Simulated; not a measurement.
## Relaxing YSb

All numbers below come from an electronic-structure code, DFT PBEsol, scalar-relativistic, plane waves, PAW. (420 eV cutoff, 14×14×14 k-mesh, Gaussian smearing of 0.10 eV, no spin polarisation)

What was changed: relaxed at 60 GPa.

Other phases may be more stable at this pressure.

Command:

```bash
dft run input.yaml --threads 1 --pin off --max-ram 2560MiB --backend cpu --events-out ev --progress --plain --runs-dir out
```

Input:

```yaml
crystal:
  lattice:
    - [0.0, 2.7227379626, 2.7227379626]
    - [2.7227379626, 0.0, 2.7227379626]
    - [2.7227379626, 2.7227379626, 0.0]
  atoms:
    - { symbol: "Y", position: [0.5, 0.5, 0.5] }
    - { symbol: Sb, position: [0.0, 0.0, 0.0] }
basis:
  ecutwfc: 420
kpoints:
  mp_grid: { grid: [14, 14, 14] }
hamiltonian:
  xc: pbesol
scf:
  occupations: { method: gaussian, width: 0.1 }
output:
  forces: true
  stress: true
  eigenvalues: true
relax:
  adjacent_minimum: "off"
  f_tol: 0.008
  max_steps: 50
  cell: { stress_tol: 0.08, p_target: 60.0 }
```

F is the free energy. Steps run on the plane waves of an earlier cell, but the last one, and at times one on the way, on a freshly chosen basis, so a repeated geometry can differ a little in energy. The relaxation lowers the enthalpy F + PV at the target pressure, so F itself can rise.

At step 2 F + PV rises: a step can overshoot before the optimiser corrects it.

Steps:

```tsv
step	F − F(1) (eV)	largest force component (eV/Å)	V (Å³/atom)	P (GPa)
1	0.0000	0.000	20.184	45.58
2	2.2531	0.000	17.374	87.05
3	0.6955	0.000	19.110	58.63
4	0.7739	0.000	19.004	60.08
5	0.7745	0.000	19.004	60.09
6	0.7699	0.000	19.010	60.00
7	0.7699	0.000	19.010	60.00
```

Relaxed structure:

```yaml
crystal:
  lattice:
    - [0.00000, 2.66886, 2.66886]
    - [2.66886, 0.00000, 2.66886]
    - [2.66886, 2.66886, 0.00000]
  atoms:
    - { symbol: Y, position: [0.50000, 0.50000, 0.50000] }
    - { symbol: Sb, position: [0.00000, 0.00000, 0.00000] }
```

The structure is cubic, space group Fm-3m (No. 225). The conventional cell has a = 5.338 Å, b = 5.338 Å, c = 5.338 Å, α = 90.00°, β = 90.00°, γ = 90.00°. Y (site symmetry m-3m) is surrounded by 6 Sb at 2.67 Å. Sb (site symmetry m-3m) is surrounded by 6 Y at 2.67 Å.

The run converged. The run took 23 s on 1 thread of Arm Neoverse V2, on a shared host, peak memory 0.37 GiB.